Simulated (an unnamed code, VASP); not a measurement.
**BaO2 in VASP and in the unnamed code**

The input INCAR:

```
PREC     = Accurate       # precision mode
ENCUT    = 520            # plane-wave cutoff, eV
EDIFF    = 1E-6           # SCF threshold, eV
ISMEAR   = -1             # smearing method
SIGMA    = 0.05           # smearing width, eV
LREAL    = False          # projectors in reciprocal space
LASPH    = True           # aspherical terms in the spheres
NELM     = 80             # most SCF steps
ALGO     = Normal         # electronic algorithm
ISIF     = 2              # what is computed and relaxed
LWAVE    = False          # write WAVECAR
LCHARG   = False          # write CHGCAR
GGA      = PS             # functional
```

Contents of KPOINTS:

```
Automatic mesh
0
Gamma
  10 10 10
```

POSCAR

```
BaO2
1.0
   -1.9008000000      1.9008000000      3.3893000000
    1.9008000000     -1.9008000000      3.3893000000
    1.9008000000      1.9008000000     -3.3893000000
Ba O
1 2
Direct
    0.0000000000      0.0000000000      0.0000000000
    0.6093000000      0.6093000000      0.0000000000
    0.3907000000      0.3907000000      0.0000000000
```

KPOINTS_OPT

```
path GXYSGZS1NPY1Z,XP
15
line-mode
reciprocal
 0.0000000000  0.0000000000  0.0000000000  G
 0.0000000000  0.0000000000  0.5000000000  X

 0.0000000000  0.0000000000  0.5000000000  X
-0.1572616499  0.1572616499  0.5000000000  Y

-0.1572616499  0.1572616499  0.5000000000  Y
-0.3286308249  0.3286308249  0.3286308249  S

-0.3286308249  0.3286308249  0.3286308249  S
 0.0000000000  0.0000000000  0.0000000000  G

 0.0000000000  0.0000000000  0.0000000000  G
 0.5000000000  0.5000000000 -0.5000000000  Z

 0.5000000000  0.5000000000 -0.5000000000  Z
 0.3286308249  0.6713691751 -0.3286308249  S1

 0.3286308249  0.6713691751 -0.3286308249  S1
 0.0000000000  0.5000000000  0.0000000000  N

 0.0000000000  0.5000000000  0.0000000000  N
 0.2500000000  0.2500000000  0.2500000000  P

 0.2500000000  0.2500000000  0.2500000000  P
 0.5000000000  0.5000000000 -0.1572616499  Y1

 0.5000000000  0.5000000000 -0.1572616499  Y1
 0.5000000000  0.5000000000 -0.5000000000  Z

 0.0000000000  0.0000000000  0.5000000000  X
 0.2500000000  0.2500000000  0.2500000000  P
```

Contents of input.yaml:

```yaml
crystal:
  lattice:
    - [-1.9008, 1.9008, 3.3893]
    - [1.9008, -1.9008, 3.3893]
    - [1.9008, 1.9008, -3.3893]
  atoms:
    - { symbol: Ba, position: [0.0, 0.0, 0.0] }
    - { symbol: O, position: [0.6093, 0.6093, 0.0] }
    - { symbol: O, position: [0.3907, 0.3907, 0.0] }
hamiltonian:
  xc: pbesol
  pseudopotentials: { kind: paw }
kpoints:
  mp_grid: { grid: [10, 10, 10] }
  band_path:
    path:
      - [[0.0, 0.0, 0.0], [0.0, 0.0, 0.5], [-0.1572616499, 0.1572616499, 0.5], [-0.3286308249, 0.3286308249, 0.3286308249], [0.0, 0.0, 0.0], [0.5, 0.5, -0.5], [0.3286308249, 0.6713691751, -0.3286308249], [0.0, 0.5, 0.0], [0.25, 0.25, 0.25], [0.5, 0.5, -0.1572616499], [0.5, 0.5, -0.5]]
      - [[0.0, 0.0, 0.5], [0.25, 0.25, 0.25]]
    npoints: 14
scf:
  occupations: { method: fermi_dirac, width: 0.05 }
  n_extra_bands: 7
output:
  forces: true
  stress: true
  eigenvalues: true
  fatbands: false
  write_density: true
  write_potential: true
  elf: true
  volumetric_format: npy
```

Alike in both runs: task band structure; functional PBEsol; k mesh 10 × 10 × 10; occupations fermi-dirac, width 0.05 eV; no spin polarisation.

```csv
,VASP,unnamed code
version,VASP 6.6.1,unnamed code
potentials or method,"VASP PAW PBE potentials, release 64 (Ba_sv, O)",unnamed-code PAW
plane-wave cutoff (eV),520,420
valence electrons in the cell,22,22
```

```csv
,VASP,unnamed code,unnamed code less VASP
gap on the k mesh at the Fermi level (eV),1.99,2.10,+0.110
least direct gap on the mesh (eV),1.99,2.10,+0.110
gap along the band path (eV),1.99,2.10,+0.110
pressure (GPa),0.5,-1.8,-2.30
largest component of the traceless stress (GPa),0.32,0.35,+0.031
rms of the force components (eV/Å),0.016,0.125,+0.1094
```

Atom by atom the forces differ by 0.109 eV/Å (rms over components).

Caveats: spin-orbit coupling is left out, which moves the levels of the heavy elements; the PAW data sets were made with another functional, which shifts forces and pressure a little (VASP); the pressure holds a Pulay correction of +0.5 GPa for the finite cutoff (unnamed code); the PAW data sets come from PBE, with cores solved anew for the run's functional, which leaves a small shift of forces and pressure (unnamed code).

How long it took:

- unnamed code: 6.5 s of wall time on 1 thread of an Intel Xeon at 2.3 GHz, started by `dft run input.yaml --threads 1 --pin off --max-ram 3584MiB --backend cpu --events-out ev --progress --plain --runs-dir out`.

Each time is that of a single run on a shared host, so it is rough. A run may also have computed things that aren't shown. The unnamed code was a development build. These times show the scale of the cost.
